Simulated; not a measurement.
# NaNiO2: the effect of exact exchange

Crystal: NaNiO2.

```
Ni Na O
1.0
     1.47259    0.85020    5.17285
    -1.47259    0.85020    5.17285
     0.00000   -1.70040    5.17285
Ni Na O
1 1 2
Direct
  0.00000 0.00000 0.00000
  0.50000 0.50000 0.50000
  0.73103 0.73103 0.73103
  0.26897 0.26897 0.26897
```

Measurements of this composition are mostly on another form, of space group No. 12.

Alike in all runs:

```yaml
Program: an electronic-structure code
Task: single point
Functional: HSE06 form with a typed share of exact exchange
Potentials_or_basis: built-in PAW
Cutoff: "420 eV (not typed: the program's choice for these potentials)"
k_mesh: 5 × 5 × 5
Occupations: fermi-dirac, width 0.05 eV
Spin: collinear spin, ferromagnetic start
Starting_moments: "[1.0, 0.0, 0.0, 0.0] μB"
```

Task: One run gave: pressure 1.1 GPa; largest force 0.01 eV/Å. Which exact exchange did it use?
A. 0.3
B. 0.25
C. 0.4
D. 0.5

Result: C.

```tsv
exact exchange	pressure (GPa)	largest force (eV/Å)
0.25	1.5	0.10
0.3	1.3	0.07
0.4	1.1	0.01
0.5	1.0	0.09
```

Caveats: all runs use coarse meshes; the magnetic or orbital state may not be the lowest; a cell with one magnetic atom can't hold antiferromagnetic order, which such compounds often take; the PAW data sets come from PBE, with cores solved anew for the run's functional, which leaves a small shift of forces and pressure; the thresholds are loose for stress.

Time and hardware: 4 timed runs behind this (inputs of 4 atoms) needed 58 to 68 s of wall time each, on 2 threads of Arm Neoverse V1. Launch command: `dft run input.yaml --threads 2 --pin off --max-ram 5632MiB --backend cpu --events-out ev --progress --plain --runs-dir out`. The hosts were shared, so the times are rough. The program was a development build.
